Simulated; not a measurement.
MgSe: relaxation of cell and atoms with B3LYP

Crystal: MgSe.

```xyz
2
Lattice="0.0000 2.7255 2.7255 2.7255 0.0000 2.7255 2.7255 2.7255 0.0000" Properties=species:S:1:pos:R:3 pbc="T T T"
Se    2.7255    2.7255    2.7255
Mg    0.0000    0.0000    0.0000
```

| Property | Result |
| --- | --- |
| Program | unnamed code |
| Task | relaxation of cell and atoms |
| Functional | B3LYP |
| Potentials or basis | built-in PAW |
| Cutoff | 420 eV (not typed: the program's choice for these potentials) |
| k mesh | 4 × 4 × 4 |
| Occupations | fermi-dirac, width 0.05 eV |
| Spin | no spin polarisation |

```json
{"Relaxed volume": "21.22 Å³/atom", "Relaxed cell": "a = 3.915 Å, b = 3.915 Å, c = 3.915 Å, α = 60.00°, β = 60.00°, γ = 60.00°", "Space group after relaxing (to 0.05 Å)": "Fm-3m (No. 225)", "Energy gained by relaxing": "8.8 meV/atom", "Ionic steps": "4", "Pressure after relaxing": "0.0 GPa", "Band gap on the k mesh": "3.02 eV, indirect (least direct gap 3.76 eV)"}
```

Step by step:
```tsv
step	energy change (eV)	largest force (eV/Å)	volume (Å³)
1	0.0000	0.0000	40.49
2	-0.0163	0.0000	42.89
3	-0.0174	0.0000	42.44
4	-0.0177	0.0000	42.44
```

Final structure:
```
Se Mg
1.0
     0.00000    2.76844    2.76844
     2.76844    0.00000    2.76844
     2.76844    2.76844    0.00000
Se Mg
1 1
Direct
  0.50000 0.50000 0.50000
  0.00000 0.00000 0.00000
```

Levels at points of the mesh, in eV from the valence-band top:
```
             k point  band 11  band 12  band 13  band 14  band 15  band 16
  (0.00, 0.00, 0.00)     0.00     0.00     0.00     3.76     9.03     9.03
 (0.00, 0.00, -0.50)    -4.97    -0.56    -0.56     5.34     7.56     7.56
(0.00, -0.50, -0.50)    -4.22    -1.76    -1.76     3.02     5.66    13.24
```

It used 27 s of CPU time on 1 × NVIDIA H100 80GB HBM3 with 2 threads of AMD EPYC 7R13 Processor (Zen 3), with other jobs on the host, which was overloaded at the time.

Caveat: the k mesh is coarse (spacing up to 0.50 Å⁻¹), so the values aren't converged, least of all with exact exchange; the plane-wave basis is chosen anew once the cell has moved, so the energies of steps on either side of that aren't comparable; the PAW data sets come from PBE, with cores solved anew for the run's functional, which leaves a small shift of forces and pressure. Zero-point motion and thermal expansion aren't in these numbers.
